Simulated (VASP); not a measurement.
# MnSn2 (I4/mcm) in VASP: settings compared

Aim: see how the results for MnSn2 move with the level of theory and the settings. Levels: PBEsol+rVV10, RPBE+D3. Tasks: relaxation of cell and atoms.

Program: VASP 6.6.1. These are calculated values, not measurements. Logs are shortened: lines on timing, memory, paths and dates and some standing lists are left out, and cuts for length are marked.

## Step 1: The structure

Symmetry: I4/mcm, No. 140, tetragonal system. Conventional cell: a = 6.659 Å, b = 6.659 Å, c = 5.447 Å, α = 90.00°, β = 90.00°, γ = 90.00°. Around Sn (site symmetry m2m) lie 4 Mn at 2.84 Å and 3 Sn at 3.06 to 3.19 Å. Mn (site symmetry 422) is surrounded by 2 Mn at 2.72 Å and 8 Sn at 2.84 Å.

## Step 2: Relaxation of cell and atoms, PBEsol+rVV10, collinear spin, ferromagnetic start

Contents of INCAR:

```
PREC     = Accurate       # precision mode
ENCUT    = 600            # plane-wave cutoff, eV
EDIFF    = 1E-6           # SCF threshold, eV
ISMEAR   = -1             # smearing method
SIGMA    = 0.05           # smearing width, eV
LREAL    = False          # projectors in reciprocal space
LASPH    = True           # aspherical terms in the spheres
NELM     = 150            # most SCF steps
ALGO     = Fast           # electronic algorithm
ISIF     = 3              # what is computed and relaxed
LWAVE    = False          # write WAVECAR
LCHARG   = False          # write CHGCAR
ISPIN    = 2              # spin polarisation
MAGMOM   = 0 0 0 0 4 4    # initial moments
LORBIT   = 11             # projections on sites
LMAXMIX  = 4              # l up to which the mixer works
GGA      = PS             # functional
LUSE_VDW = True         
IVDW_NL  = 2            
BPARAM   = 20.0         
CPARAM   = 0.0093       
IBRION   = 2              # ionic algorithm
NSW      = 60             # ionic steps
EDIFFG   = -0.01          # ionic threshold
```

Contents of KPOINTS:

```
regular mesh
0
Gamma
  5 5 5
```

Contents of POSCAR:

```
MnSn2
1.0
   -3.3295000000      3.3295000000      2.7235000000
    3.3295000000     -3.3295000000      2.7235000000
    3.3295000000      3.3295000000     -2.7235000000
Sn Mn
4 2
Direct
    0.8377000000      0.6623000000      0.5000000000
    0.3377000000      0.8377000000      0.1754000000
    0.1623000000      0.3377000000      0.5000000000
    0.6623000000      0.1623000000      0.8246000000
    0.7500000000      0.7500000000      0.0000000000
    0.2500000000      0.2500000000      0.0000000000
```

Potentials or basis: VASP PAW PBE potentials, release 64 (Sn_d, Mn_pv).

The run is started by

```bash
$ cat potpaw_PBE.64/Sn_d/POTCAR potpaw_PBE.64/Mn_pv/POTCAR > POTCAR
$ mpirun -np 1 vasp_std > vasp.out
```

OUTCAR:

```text
PREC = Accurate
   ENCUT = 600
   EDIFF = 1E-6
   ISMEAR = -1
   LREAL = False
   LASPH = True
   NELM = 150
   ISIF = 3
   ISPIN = 2
   LORBIT = 11
   GGA = PS
   IVDW_NL = 2
   BPARAM = 20.0
   IBRION = 2
   NSW = 60
   EDIFFG = -0.01

 ion  position               nearest neighbor table
   1  0.838  0.662  0.500-   6 2.84   6 2.84   5 2.84   5 2.84   3 3.06   3 3.19   3 3.19   2 3.48
                             4 3.48   4 3.48   2 3.48   2 3.53   4 3.53   2 3.53   4 3.53
   2  0.338  0.838  0.175-   6 2.84   5 2.84   5 2.84   6 2.84   4 3.06   4 3.19   4 3.19   3 3.48
                             1 3.48   1 3.48   3 3.48   1 3.53   3 3.53   1 3.53   3 3.53
   3  0.162  0.338  0.500-   5 2.84   5 2.84   6 2.84   6 2.84   1 3.06   1 3.19   1 3.19   2 3.48
                             4 3.48   4 3.48   2 3.48   2 3.53   4 3.53   4 3.53   2 3.53
   4  0.662  0.162  0.825-   6 2.84   5 2.84   5 2.84   6 2.84   2 3.06   2 3.19   2 3.19   3 3.48
                             1 3.48   1 3.48   3 3.48   1 3.53   3 3.53   1 3.53   3 3.53
   5  0.750  0.750  0.000-   6 2.72   6 2.72   3 2.84   3 2.84   1 2.84   4 2.84   1 2.84   2 2.84
                             4 2.84   2 2.84
   6  0.250  0.250  0.000-   5 2.72   5 2.72   1 2.84   1 2.84   3 2.84   3 2.84   4 2.84   2 2.84
                             4 2.84   2 2.84

  LATTYP: Found a body centered tetragonal cell.
 ALAT       =     6.6590000000
 C/A-ratio  =     0.8179906893

  Lattice vectors:

 A1 = (  -3.3295000000,   3.3295000000,   2.7235000000)
 A2 = (   3.3295000000,  -3.3295000000,   2.7235000000)
 A3 = (   3.3295000000,   3.3295000000,  -2.7235000000)

Analysis of symmetry for initial positions (statically):
=====================================================================
 Subroutine PRICEL returns:
 Original cell was already a primitive cell.

 Routine SETGRP: Setting up the symmetry group for a
 body centered tetragonal supercell.

 Subroutine GETGRP returns: Found 16 space group operations
 (whereof  8 operations were pure point group operations)
 out of a pool of 16 trial point group operations.

The static configuration has the point symmetry C_4h.
 The point group associated with its full space group is D_4h.

Analysis of symmetry for dynamics (positions and initial velocities):
=====================================================================
 Subroutine PRICEL returns:
 Original cell was already a primitive cell.

 Routine SETGRP: Setting up the symmetry group for a
 body centered tetragonal supercell.

 Subroutine GETGRP returns: Found 16 space group operations
 (whereof  8 operations were pure point group operations)
 out of a pool of 16 trial point group operations.

The dynamic configuration has the point symmetry C_4h.
 The point group associated with its full space group is D_4h.

Analysis of structural, dynamic, and magnetic symmetry:
=====================================================================
 Subroutine PRICEL returns:
 Original cell was already a primitive cell.

 Routine SETGRP: Setting up the symmetry group for a
 body centered tetragonal supercell.

 Subroutine GETGRP returns: Found 16 space group operations
 (whereof  8 operations were pure point group operations)
 out of a pool of 16 trial point group operations.

The overall configuration has the point symmetry C_4h.
 The point group associated with its full space group is D_4h.

 Subroutine INISYM returns: Found 16 space group operations
 (whereof  8 operations are pure point group operations),
 and found     1 'primitive' translations

----------------------------------------------------------------------------------------

                                     Primitive cell

  volume of cell :     120.7662

  direct lattice vectors                    reciprocal lattice vectors
    -3.329500000  3.329500000  2.723500000     0.000000000  0.150172699  0.183587296
     3.329500000 -3.329500000  2.723500000     0.150172699  0.000000000  0.183587296
     3.329500000  3.329500000 -2.723500000     0.150172699  0.150172699  0.000000000

  length of vectors
     5.439539755  5.439539755  5.439539755     0.237183757  0.237183757  0.212376267

  position of ions in fractional coordinates (direct lattice)
     0.837700000  0.662300000  0.500000000
     0.337700000  0.837700000  0.175400000
     0.162300000  0.337700000  0.500000000
     0.662300000  0.162300000  0.824600000
     0.750000000  0.750000000  0.000000000
     0.250000000  0.250000000  0.000000000

  ion indices of the primitive-cell ions
   primitive index   ion index
                 1           1
                 2           2
                 3           3
                 4           4
                 5           5
                 6           6

----------------------------------------------------------------------------------------

 KPOINTS: regular mesh

Automatic generation of k-mesh.
 Grid dimensions read from file:
 generate k-points for:    5    5    5

 Generating k-lattice:

  Cartesian coordinates                     Fractional coordinates (reciprocal lattice)
     0.000000000  0.030034540  0.036717459     0.200000000  0.000000000 -0.000000000
     0.030034540  0.000000000  0.036717459     0.000000000  0.200000000 -0.000000000
     0.030034540  0.030034540  0.000000000     0.000000000  0.000000000  0.200000000

  Length of vectors
     0.047436751  0.047436751  0.042475253

  Shift w.r.t. Gamma in fractional coordinates (k-lattice)
     0.000000000  0.000000000  0.000000000

 Subroutine IBZKPT returns following result:
 ===========================================

 Found     18 irreducible k-points:

 Following reciprocal coordinates:
            Coordinates               Weight
  0.000000  0.000000  0.000000      1.000000
  0.200000  0.000000  0.000000      8.000000
  0.400000  0.000000 -0.000000      8.000000
  0.200000  0.200000  0.000000      8.000000
  0.400000  0.200000  0.000000     16.000000
 -0.400000  0.200000  0.000000     16.000000
[... 10 lines left out ...]
 -0.400000  0.400000  0.400000      4.000000
 -0.400000 -0.400000  0.400000      2.000000
   k-points           NKPTS =     18   k-points in BZ     NKDIM =     18   number of bands    NBANDS=     53
   number of dos      NEDOS =    301   number of ions     NIONS =      6
   total plane-waves  NPLWV = 110592
   dimension x,y,z NGX =    48 NGY =   48 NGZ =   48
   dimension x,y,z NGXF=    96 NGYF=   96 NGZF=   96
   ions per type =               4   2
   NGX,Y,Z   is equivalent  to a cutoff of  14.67, 14.67, 14.67 a.u.
   NGXF,Y,Z  is equivalent  to a cutoff of  29.34, 29.34, 29.34 a.u.
 SYSTEM =  unknown system
   PREC   = accura    normal or accurate (medium, high low for compatibility)
   ISTART =      0    job   : 0-new  1-cont  2-samecut
   ICHARG =      2    charge: 1-file 2-atom 10-const
   ISPIN  =      2    spin polarized calculation?
   LNONCOLLINEAR =      F non collinear calculations
   LSORBIT =      F    spin-orbit coupling
   LASPH  =      T    aspherical Exc in radial PAW
   ENCUT  =  600.0 eV  44.10 Ry    6.64 a.u.  10.86 10.86 10.86*2*pi/ulx,y,z
   NELM   =    150;   NELMIN=  2; NELMDL= -5     # of ELM steps
   EDIFF  = 0.1E-05   stopping-criterion for ELM
   LREAL  =      F    real-space projection
   EDIFFG = -.1E-01   stopping-criterion for IOM
   NSW    =     60    number of steps for IOM
   IBRION =      2    ionic relax: 0-MD 1-quasi-New 2-CG
   NFREE  =      1    steps in history (QN), initial steepest desc. (CG)
   ISIF   =      3    stress and relaxation
   ISYM   =      2    0-nonsym 1-usesym 2-fastsym
   POTIM  = 0.5000    time-step for ionic-motion
   TEBEG  =    0.0;   TEEND  =   0.0 temperature during run
   PSTRESS=    0.0 pullay stress
   NELECT =      82.0000    total number of electrons
   NUPDOWN=      -1.0000    fix difference up-down
   EMIN   =  10.00;   EMAX   =-10.00  energy-range for DOS
   EFERMI =   0.00;   METHOD = LEGACY
   ISMEAR =    -1;   SIGMA  =   0.05  broadening in eV -4-tet -1-fermi 0-gaus
   EFERMI_NEDOS =   21; number of points for ismear=-14 and -15
   IALGO  =     68    algorithm
   IMIX   =      4    mixing-type and parameters
     AMIX     =   0.40;   BMIX     =  1.00
     AMIX_MAG =   1.60;   BMIX_MAG =  1.00
  volume/ion in A,a.u.               =      20.13       135.83
  Fermi-wavevector in a.u.,A,eV,Ry     =   1.438901  2.719129 28.170001  2.070437
  Thomas-Fermi vector in A             =   2.557816
   LORBIT       =     11    0 simple, 1 ext, 2 COOP (PROOUT), +10 PAW based schemes
   GGA     = PS    functional components
   LHFCALC =     F    Hartree Fock is set to
   AEXX    =    0.0000 exact exchange contribution
   IVDW_NL    =     2    kernel type
   BPARAM     =20.0000
   IVDW    =     0    specifies the selected vdW correction
   LEPSILON=     F    determine dielectric tensor
   LRPA    =     F    only Hartree local field effects (RPA)
 conjugate gradient relaxation of ions
 spin polarized calculation
 RMM-DIIS sequential band-by-band and
  energy-cutoff  :      600.00
  volume of cell :      120.77
 maximum number of plane-waves:      4055
 NGX is ok and might be reduce to    48
   NGX = 21   NGY = 21   NGZ = 21

--------------------------------------- Ionic step        1  -------------------------------------------

 number of electron      82.0000007 magnetization       4.5278698

 Free energy of the ion-electron system (eV)
  ---------------------------------------------------
  ext. energy  EPLUGINS =         0.00000000
  ---------------------------------------------------
  free energy    TOTEN  =       -35.55405199 eV

  energy without entropy =      -35.51819694  energy(sigma->0) =      -35.53612447

 E-fermi :   9.2484     XC(G=0): -11.5686

 val. band max:        9.2449957285   @ k =  -0.2000  -0.2000   0.2000
 cond. band min:       9.2516158359   @ k =   0.0000   0.0000   0.0000
 fundamental gap:      0.0066201075
 Fermi energy:         9.2484325291

 spin component 1

 k-point     1 :       0.0000    0.0000    0.0000
  band No.  band energies     occupation
      1     -39.6222      1.00000
      2     -39.6222      1.00000
      3     -39.6067      1.00000
      4     -39.6067      1.00000
      5     -39.4727      1.00000
      6     -39.3192      1.00000
[... 2325 lines left out ...]
  energy  without entropy=      -35.7251613705  energy(sigma->0) =      -35.73841017

--------------------------------------- Ionic step        9  -------------------------------------------

 number of electron      82.0000012 magnetization       3.9874909

 Free energy of the ion-electron system (eV)
  ---------------------------------------------------
  ext. energy  EPLUGINS =         0.00000000
  ---------------------------------------------------
  free energy    TOTEN  =       -35.75165871 eV

  energy without entropy =      -35.72516323  energy(sigma->0) =      -35.73841097

 E-fermi :  10.2756     XC(G=0): -11.9769

 val. band max:       10.2545652633   @ k =   0.2000   0.2000   0.2000
 cond. band min:      10.2867489401   @ k =  -0.4000  -0.4000   0.2000
 fundamental gap:      0.0321836767
 Fermi energy:        10.2755817404

 spin component 1

 k-point     1 :       0.0000    0.0000    0.0000
  band No.  band energies     occupation
      1     -38.3792      1.00000
      2     -38.3792      1.00000
      3     -38.3583      1.00000
      4     -38.3583      1.00000
      5     -38.3345      1.00000
      6     -38.1356      1.00000
[... 2041 lines left out ...]
  FREE ENERGIE OF THE ION-ELECTRON SYSTEM (eV)
  ---------------------------------------------------
  free  energy   TOTEN  =       -35.7516587121 eV

  energy  without entropy=      -35.7251632312  energy(sigma->0) =      -35.73841097

 reached required accuracy - stopping structural energy minimisation

 total charge

# of ion       s       p       d       tot
------------------------------------------
    1        1.172   1.159  10.031  12.361
    2        1.172   1.159  10.031  12.361
    3        1.172   1.159  10.031  12.361
    4        1.172   1.159  10.031  12.361
    5        0.290   6.258   5.199  11.747
    6        0.290   6.258   5.199  11.747
--------------------------------------------------
tot          5.266  17.152  50.521  72.939

 magnetization (x)

# of ion       s       p       d       tot
------------------------------------------
    1       -0.018  -0.078   0.003  -0.093
    2       -0.018  -0.078   0.003  -0.093
    3       -0.018  -0.078   0.003  -0.093
    4       -0.018  -0.078   0.003  -0.093
    5        0.014   0.009   2.159   2.181
    6        0.014   0.009   2.159   2.181
--------------------------------------------------
tot         -0.043  -0.296   4.330   3.991
```

Run time: 30 min. Hardware: 1 thread of Intel Xeon 6975P-C (Granite Rapids), shared host; peak memory 0.91 GiB.

Results:

- Free energy: -35.7517 eV
- Relaxed volume: 18.60 Å³/atom
- Relaxed cell: a = 5.297 Å, b = 5.297 Å, c = 5.297 Å, α = 104.61°, β = 104.61°, γ = 119.71°
- Space group after relaxing (to 0.05 Å): I4/mcm (No. 140)
- Energy gained by relaxing: 32.9 meV/atom
- Ionic steps: 9
- Pressure after relaxing: 0.1 GPa
- Largest force after relaxing: 0.008 eV/Å
- Band gap on the k mesh: none (metal or under the smearing width)
- Net moment: 3.99 μB per cell
- Site moments: Sn -0.09; Mn +2.18 μB
- Valence electrons inside the program's atomic spheres: Sn 12.36; Mn 11.75

Forces in eV/Å, atoms in the order of the input:
```
Sn   0.006 -0.006  0.000
Sn  -0.006 -0.006  0.000
Sn  -0.006  0.006  0.000
Sn   0.006  0.006  0.000
Mn   0.000  0.000  0.000
Mn   0.000  0.000  0.000
```

Step by step:
| step | energy change (eV) | largest force (eV/Å) | pressure (GPa) | volume (Å³) |
| --- | --- | --- | --- | --- |
| 1 | 0.0000 | 0.2145 | -5.77 | 120.77 |
| 2 | -0.1639 | 0.0604 | 3.23 | 108.53 |
| 3 | -0.1940 | 0.1079 | 0.09 | 111.57 |
| 4 | -0.1939 | 0.1106 | -0.06 | 111.75 |
| 5 | -0.1963 | 0.0692 | -0.07 | 111.75 |
| 6 | -0.1973 | 0.0288 | -0.06 | 111.76 |
| 7 | -0.1973 | 0.0260 | -0.07 | 111.76 |
| 8 | -0.1976 | 0.0043 | 0.10 | 111.61 |
| 9 | -0.1976 | 0.0083 | 0.07 | 111.62 |

Final structure:
```
CELL_PARAMETERS angstrom
-3.23893 3.23893 2.65994
3.23893 -3.23893 2.65994
3.23893 3.23893 -2.65994
ATOMIC_POSITIONS crystal
Sn 0.83554 0.66446 0.50000
Sn 0.33554 0.83554 0.17108
Sn 0.16446 0.33554 0.50000
Sn 0.66446 0.16446 0.82892
Mn 0.75000 0.75000 0.00000
Mn 0.25000 0.25000 0.00000
```

Caveat: the PAW data sets were made with another functional, which shifts forces and pressure a little; pairwise dispersion overbinds metals, which lowers pressure and volume.

## Step 3: Relaxation of cell and atoms, RPBE+D3, collinear spin, ferromagnetic start

Contents of INCAR:

```
ALGO = Normal ; EDIFF = 1E-7
EDIFFG = -0.01 ; ENCUT = 600
GGA = RP ; IBRION = 2
ISIF = 3 ; ISMEAR = -1
ISPIN = 2 ; IVDW = 11
LASPH = T ; LCHARG = F
LMAXMIX = 4 ; LORBIT = 11
LREAL = F ; LWAVE = F
MAGMOM = 0 0 0 0 4 4 ; NELM = 100
NSW = 60 ; PREC = Accurate
SIGMA = 0.05
```

Contents of KPOINTS:

```
k-points
0
Gamma
  5 5 5
```

POSCAR is that of step 2.

Potentials or basis: VASP PAW PBE potentials, release 64 (Sn_d, Mn_pv).

The run is started by

```bash
$ cat potpaw_PBE.64/Sn_d/POTCAR potpaw_PBE.64/Mn_pv/POTCAR > POTCAR
$ mpirun -np 1 vasp_std > vasp.out
```

Wall time 11 min (1 thread of Intel Xeon 6975P-C (Granite Rapids), shared host); peak memory 0.53 GiB.

The run converged. Its results:

| Property | Result |
| --- | --- |
| Free energy | -32.9480 eV |
| Relaxed volume | 19.70 Å³/atom |
| Relaxed cell | a = 5.404 Å, b = 5.404 Å, c = 5.404 Å, α = 104.37°, β = 104.37°, γ = 120.23° |
| Space group after relaxing (to 0.05 Å) | I4/mcm (No. 140) |
| Energy gained by relaxing | 2.0 meV/atom |
| Ionic steps | 5 |
| Pressure after relaxing | 0.0 GPa |
| Band gap on the k mesh | none (metal or under the smearing width) |
| Net moment | 4.49 μB per cell |
| Site moments | Sn -0.12; Mn +2.51 μB |
| Valence electrons inside the program's atomic spheres | Sn 12.30; Mn 11.65 |
| Dispersion energy per atom | -0.354 eV |

The path:
```csv
step,energy change (eV),largest force (eV/Å),pressure (GPa),volume (Å³)
1,0.0000,0.0853,-1.12,120.77
2,-0.0119,0.0369,-0.07,118.33
3,-0.0120,0.0317,0.03,118.09
4,-0.0121,0.0199,0.02,118.14
5,-0.0122,0.0016,0.00,118.23
```

Final structure:
```cif
data_structure
_symmetry_space_group_name_H-M 'P 1'
_symmetry_Int_Tables_number 1
_cell_length_a 5.4041
_cell_length_b 5.4041
_cell_length_c 5.4041
_cell_angle_alpha 104.374
_cell_angle_beta 104.374
_cell_angle_gamma 120.232
_cell_volume 118.23
loop_
_atom_site_label
_atom_site_type_symbol
_atom_site_fract_x
_atom_site_fract_y
_atom_site_fract_z
_atom_site_occupancy
Sn1 Sn 0.83673 0.66327 0.50000 1
Sn2 Sn 0.33673 0.83673 0.17346 1
Sn3 Sn 0.16327 0.33673 0.50000 1
Sn4 Sn 0.66327 0.16327 0.82654 1
Mn1 Mn 0.75000 0.75000 0.00000 1
Mn2 Mn 0.25000 0.25000 0.00000 1
```

Levels at points of the mesh, in eV from the Fermi level:
Spin up:
| k point | band 41 | band 42 | band 43 | band 44 | band 45 | band 46 |
| --- | --- | --- | --- | --- | --- | --- |
| (0.00, 0.00, 0.00) | -1.62 | -1.18 | -1.02 | -1.02 | -0.03 | 0.06 |
Spin down:
```tsv
k point	band 35	band 36	band 37	band 38	band 39	band 40	band 41	band 42	band 43	band 44
(0.00, 0.00, 0.00)	-2.28	-2.28	-1.86	-1.68	-0.88	-0.71	0.23	0.54	1.76	1.76
```

Caveat: the PAW data sets were made with another functional, which shifts forces and pressure a little; pairwise dispersion overbinds metals, which lowers pressure and volume.

## Step 4: The reference run

An earlier run on the cell as given: functional PBE; potentials or basis VASP PAW PBE potentials, release 64 (Sn_d, Mn_pv); cutoff 520 eV; k mesh 6 × 6 × 6; occupations fermi-dirac, width 0.05 eV; collinear spin, ferromagnetic start; starting moments [0.0, 0.0, 0.0, 0.0, 4.0, 4.0] μB.

* Pressure: -1.0 GPa
* Largest force: 0.172 eV/Å
* Band gap on the k mesh: none (metal or under the smearing width)
* Net moment: 4.51 μB per cell
* Site moments: Sn -0.11; Mn +2.51 μB
* Valence electrons inside the program's atomic spheres: Sn 12.28; Mn 11.63

## Step 5: Overview

| task | level | cell | k mesh | cutoff (eV) | gap on the mesh (eV) | pressure (GPa) | moment (μB) | relaxed volume (Å³/atom) | largest force (eV/Å) |
| --- | --- | --- | --- | --- | --- | --- | --- | --- | --- |
| relaxation of cell and atoms | PBEsol+rVV10 | relaxed | 5 × 5 × 5 | 600 | none | 0.1 | 3.99 | 18.60 | 0.01 |
| relaxation of cell and atoms | RPBE+D3 | relaxed | 5 × 5 × 5 | 600 | none | 0.0 | 4.49 | 19.70 | - |
| single point | PBE | as given | 6 × 6 × 6 | 520 | none | -1.0 | 4.51 | - | 0.17 |

Alike in all rows: potentials or basis VASP PAW PBE potentials, release 64 (Sn_d, Mn_pv); spin collinear, ferromagnetic start; smearing fermi-dirac 0.05 eV.

Caveats: the PAW data sets were made with another functional, which shifts forces and pressure a little (some runs); pairwise dispersion overbinds metals, which lowers pressure and volume (some runs).

Absolute energies hang on the potentials; compare differences alone.
